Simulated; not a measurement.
Take a crystal in which Pd has been replaced by Pt on all its sites, with the cell rescaled by a rough guess (in some cases also distorted within its space group) and nothing relaxed:

```
CELL_PARAMETERS angstrom
-2.11268 2.11268 5.18758
2.11268 -2.11268 5.18758
2.11268 2.11268 -5.18758
ATOMIC_POSITIONS crystal
Y 0.00000 0.00000 0.00000
Si 0.36536 0.36536 0.00000
Si 0.63464 0.63464 0.00000
Pt 0.75000 0.25000 0.50000
Pt 0.25000 0.75000 0.50000
```

The calculation used DFT PBEsol, scalar-relativistic, plane waves, PAW.

Cutoff 420 eV; k points 12×12×12 on the computed 5-atom cell (Γ-centred); Gaussian smearing, width 0.10 eV; no spin polarisation.

(1) What pressure does the cell carry?

(2) Is it a metal on this mesh?

(3) What is its energy against the elements in their standard states?

Spin-orbit coupling is left out, which matters for the bands of heavy elements.

Answers

(1) The pressure is -7.4 GPa (positive in compression), so the cell would contract.

(2) Yes, a band crosses the Fermi level.

(3) -0.965 eV/atom at this unrelaxed geometry, with the elements in the same functional.

Run times: 4 timed runs behind this took 0.85 to 20 s of wall time each, on 1 to 4 threads (processor not recorded). Among them: PBEsol single point, 20 s on one thread. The program was a development build.
